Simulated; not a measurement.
**NiCl₂: energy against the spiral's wave vector — the program, plane waves and PAW**

Space group C2/m (No. 12), 3 atoms in the cell of the first input below: a = 3.477 Å, b = 3.477 Å, c = 6.280 Å, α = 106.08°, β = 106.08°, γ = 60.00°.

The structure is a measured one, not always of the ambient phase, with its volume kept and shape and atoms relaxed (pressure 0.9 GPa with this functional, without spin–orbit coupling). Functional: PBE.

Each state is solved self-consistently from atoms in the crystal's own cell, by the generalised Bloch theorem and without spin–orbit coupling. One of the inputs (q = (-0.343, 0.343, 0.000)); the others differ in the wave vector alone:

```yaml
crystal:
  lattice:
    - [3.011003326, -1.7385514865, 0.0021577178]
    - [3.011003326, 1.7385514865, 0.0021577178]
    - [-2.0126540566, 0.0, 5.9483252963]
  atoms:
    - { symbol: Ni, position: [0.0, 0.0, 0.0], spin: 1.62, spin_axis: [1.0, 0.0, 0.0] }
    - { symbol: Cl, position: [0.2600573393, 0.2600573393, 0.7803879173] }
    - { symbol: Cl, position: [0.7399426607, 0.7399426607, 0.2196120827] }
basis:
  ecutwfc: 420
  ecutrho_ratio: 4
kpoints:
  mp_grid: { grid: [12, 12, 6] }
hamiltonian:
  xc: pbe
scf:
  occupations: { method: gaussian, width: 0.05 }
output:
  forces: true
  stress: false
  eigenvalues: true
  populations: true
magnetization:
  noncollinear: true
  spin_orbit: false
  spin_spiral: { q: [-0.34284453, 0.34284453, 0.0] }
```

```bash
dft run input.yaml --threads 4 --pin off --max-ram 9216MiB --backend cpu --events-out ev --progress --plain --runs-dir out
```

Time: 120 s on 4 threads of Arm Neoverse V1, on a shared host, peak memory 1.2 GiB.

Q: Rank these by energy, lowest first (extrapolated to zero smearing, counted from the spiral at q = 0, meV per cell).
A. q = (-0.500, -0.500, 0.000)
B. q = (-0.086, 0.086, 0.000)
C. q = (-0.343, 0.343, 0.000)
D. q = (-0.257, 0.257, 0.000)
E. q = (-0.171, 0.171, 0.000)
F. q = (0.000, 0.000, 0.000)
G. q = (-0.329, -0.171, 0.000)
H. q = (-0.250, -0.250, 0.000)

A: B (-0.56), F (0.00), H (4.68), G (6.37), E (7.34), D (18.65), C (21.15), A (29.28).

| order | meV per cell | largest spin moment, Gaussian weights (μB) | gap on the mesh (eV) |
| --- | --- | --- | --- |
| q = (0.000, 0.000, 0.000) | 0.00 | 1.44 | 1.09 |
| q = (-0.343, 0.343, 0.000) | 21.15 | 1.42 | 1.27 |
| q = (-0.500, -0.500, 0.000) | 29.28 | 1.43 | 0.98 |
| q = (-0.171, 0.171, 0.000) | 7.34 | 1.42 | 1.32 |
| q = (-0.329, -0.171, 0.000) | 6.37 | 1.42 | 1.33 |
| q = (-0.250, -0.250, 0.000) | 4.68 | 1.43 | 1.24 |
| q = (-0.086, 0.086, 0.000) | -0.56 | 1.43 | 1.17 |
| q = (-0.257, 0.257, 0.000) | 18.65 | 1.42 | 1.23 |

The spin moment changes by 2 % over these states. Differences under about 1 meV may lie within the mesh error, so those places of the ranking aren't settled.

Caveats: each run may end in a state that is not the lowest; only the orders listed are compared, and the order found in nature may be another, or none; without a Hubbard U the exchange between localised 3d moments comes out too strong.

The energies point to ferromagnetic nearest-neighbour coupling within the layers, opposed by an antiferromagnetic coupling at longer range. Ni²⁺ has a filled t2g shell and two unpaired eg electrons. Across nearly right-angled Ni–Cl–Ni bridges, these electrons couple through orthogonal Cl p orbitals, and Hund's exchange on the ligand favours parallel spins. The competing term is probably third-neighbour superexchange along Ni–Cl···Cl–Ni paths. It would explain why the collinear stripe at q = (-0.500, -0.500, 0.000), which leaves third neighbours parallel, is highest, while q = (-0.250, -0.250, 0.000), which turns most of them antiparallel, costs only 4.68 meV. The same competition flattens the energy near q = 0, so the calculation supports a soft ferromagnetic layer but doesn't decide between uniform order and a long-wavelength spiral. The nearly constant moment and the gap in every state suit a picture of localised spins. All the wave vectors lie in the plane, so the antiferromagnetic stacking of ferromagnetic layers known for NiCl₂ remains untested.
